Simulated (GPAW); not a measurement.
GaP: dielectric tensor with PBE

GaP:

```xyz
4
Lattice="3.8417 0.0000 0.0000 -1.9209 3.3270 0.0000 0.0000 0.0000 6.3329" Properties=species:S:1:pos:R:3 pbc="T T T"
Ga    0.0000    2.2180    0.0003
Ga    1.9209    1.1090    3.1668
P     0.0000    2.2180    2.3682
P     1.9209    1.1090    5.5346
```

Measurements of this composition are mostly on another form, of space group No. 216.

- Program: GPAW 26.7.0
- Task: dielectric tensor
- Functional: PBE
- Potentials or basis: GPAW PAW data sets (gpaw-data 1.2.1)
- Cutoff: 450 eV
- Basis: pw
- k mesh: 7 × 7 × 4
- Occupations: fermi-dirac, width 0.001 eV
- Spin: no spin polarisation
- Response ecut: 80 eV
- Maxiter: 150
- Response k mesh: 20 × 20 × 11
- Response bands: 40
- Kernels: ["RPA", "ALDA_X", "Bootstrap"]
- Coarser k mesh: 14 × 14 × 8

- Band gap on the k mesh: 1.41 eV, direct
- Electronic dielectric tensor (diagonal): 9.01, 9.01, 9.37

Electronic dielectric tensor:
```
9.01 0.00 0.00
0.00 9.01 0.00
0.00 0.00 9.37
```

Run time: 13 min on 1 thread of Arm Neoverse V2, with other jobs on the host, peak memory 2.1 GiB.

Caveat: the long-wavelength limit can be off by a per cent or two; an odd mesh through Γ misses points on the zone boundary, where band edges often lie. As with any semilocal functional, this PBE gap is likely too small.
